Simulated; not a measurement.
## A vibration from a frozen displacement in ZnSe

Theory: DFT PBE, scalar-relativistic, plane waves, PAW. The runs took a 420 eV cutoff, a Γ-centred 8×8×8 mesh and Gaussian smearing (0.05 eV). No spin polarisation. Energies are free energies at this smearing, counted from the undisturbed cell; pressure is positive in compression.

Reference structure (relaxed at this level):

```yaml
crystal:
  lattice:
    - [0.00000, 2.86592, 2.86592]
    - [2.86592, 0.00000, 2.86592]
    - [2.86592, 2.86592, 0.00000]
  atoms:
    - { symbol: Zn, position: [0.00000, 0.00000, 0.00000] }
    - { symbol: Se, position: [0.75000, 0.75000, 0.75000] }
```

Every Se atom is moved by x along the Cartesian unit vector (0.577, -0.577, -0.577); the cell and all other atoms stay fixed. The cell's volume is 47.08 Å³; the moved atoms weigh 78.971 u together and the others 65.380 u.

```csv
x (Å),ΔE (meV/cell),total force on the moved atoms along the move (eV/Å),pressure (GPa)
-0.2000,75.54,0.6504,0.7546
-0.1500,45.55,0.5442,0.4695
-0.1000,21.70,0.4039,0.2402
-0.0500,5.81,0.2245,0.0864
0.0000,0.00,0.0000,0.0299
0.0500,6.68,-0.2768,0.0947
0.1000,28.69,-0.6145,0.3071
0.1500,69.33,-1.0240,0.6961
0.1750,97.83,-1.2595,0.9668
0.2000,132.50,-1.5181,1.2940
```

What frequency belongs to this motion?

The force constant is k = −dF/dx = 5.013 eV/Å², from the parabola through x = -0.0500, 0 and 0.0500. In every cell the moved atoms swing against the rest, so the mass is μ = m₁m₂/(m₁ + m₂) = 35.768 u, and ν̃ = 521.5 cm⁻¹ × √(|k|/μ) = 195 cm⁻¹. To first order in x, and within 1 %, the force on every atom lies along the move and, within each of the two groups, in proportion to the atom's mass, so this is itself a mode at the zone centre of this cell, taken without macroscopic field (the transverse frequency in a polar insulator).

How far does the harmonic law reach?

At x = -0.200 Å, kx²/2 = 100.25 meV against the computed 75.54 meV (-24.6 %): the well softens in this direction at large amplitude.

Run times: 10 of the runs behind this (PBE single point; inputs of 2 atoms) took 1.2 to 2.1 s of wall time each (median 1.5 s), on 1 to 2 threads of AMD EPYC 9R45 (Zen 5) or Arm Neoverse V2. Launch command of the longest: `dft run input.yaml --threads 1 --pin off --max-ram 2560MiB --backend cpu --events-out ev --progress --plain --runs-dir out`. The hosts were shared, so the times are rough. The program was a development build.
